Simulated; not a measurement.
## Run, CaHBr

Input file of the program:

```yaml
crystal:
  lattice:
    - [3.826426, 0.0, 0.0]
    - [0.0, 3.826426, 0.0]
    - [0.0, 0.0, 7.846256]
  atoms:
    - { symbol: Ca, position: [0.0, 0.5, 0.14] }
    - { symbol: Ca, position: [0.5, 0.0, 0.86] }
    - { symbol: H, position: [0.0, 0.0, 0.0] }
    - { symbol: H, position: [0.5, 0.5, 0.0] }
    - { symbol: Br, position: [0.0, 0.5, 0.67] }
    - { symbol: Br, position: [0.5, 0.0, 0.33] }
  symmetry: { tolerance: 0.0003 }
kpoints:
  mp_grid: { grid: [7, 7, 4], shift: [0, 0, 0] }
  band_path:
    path:
      - [0.0, 0.0, 0.0]
      - [0.0, 0.5, 0.0]
      - [0.5, 0.5, 0.0]
      - [0.0, 0.0, 0.0]
      - [0.0, 0.0, 0.5]
      - [0.0, 0.5, 0.5]
      - [0.5, 0.5, 0.5]
      - [0.0, 0.0, 0.5]
      - [0.0, 0.5, 0.0]
      - [0.0, 0.5, 0.5]
      - [0.5, 0.5, 0.0]
    npoints: 6
magnetization:
  spin_polarized: false
scf:
  occupations: { method: fermi_dirac }
  lower_state_search: "off"
  max_iter: 200
hamiltonian:
  pseudopotentials: { kind: paw }
  xc: pbe
basis:
  ecutwfc: 420
  fft_grid_basis: typed
output:
  forces: true
  stress: true
  eigenvalues: true
  bader: true
  populations: true
  elf: true
  write_potential: true
  volumetric_format: npy
  dos:
    e_range: [-12, 8]
    de: 0.05
    projected: { site_lists: { Br: [Br], Ca: [Ca], H: [H] } }
checkpoint:
  read: saved_state
```

The run starts from an earlier solution of this cell. 

Parts of the output:

```
Free energy (F): -9239.6103 eV
Harris-Foulkes:  -9239.6103 eV  (|F-HF|=1.28e-7)
Internal energy: -9239.6103 eV  (E = F + TS)
E sigma→0 (E₀):  -9239.6103 eV
Fermi energy:    6.4517 eV
--- Forces (eV/Å), atoms counted from 1 ---
  atom   1  Ca     0.0000     0.0000     1.2050
  atom   2  Ca     0.0000     0.0000    -1.2050
  atom   3  H      0.0000     0.0000     0.0000
  atom   4  H      0.0000     0.0000     0.0000
  atom   5  Br     0.0000     0.0000     0.4956
  atom   6  Br     0.0000     0.0000    -0.4956
--- Stress (GPa, compression-positive) ---
        2.5347       0.0000       0.0000
        0.0000       2.5347       0.0000
        0.0000       0.0000       2.3532
  P = ⅓ Tr σ = 2.4742 GPa (24.742 kbar)
--- Löwdin populations: 6 sites ---
  site symbol       q [e]
     0     Ca      8.4177
     1     Ca      8.4177
     2      H      1.6858
     3      H      1.6858
     4     Br      7.6284
     5     Br      7.6284
  spilling = 0.0149 (of n_electrons = 36.0000)
--- Bader charges: 6 sites ---
  site symbol  charge [e]  shift [e]
     0     Ca      1.4607     0.0001
     1     Ca      1.4607     0.0001
     2      H     -0.7039     0.0001
     3      H     -0.7039     0.0001
     4     Br     -0.7568     0.0000
     5     Br     -0.7568     0.0000
```

Origin: a database entry at a rescaled volume.

The run behind this (6 atoms in its input) took 38 s on one thread (processor not recorded). The program was a development build.
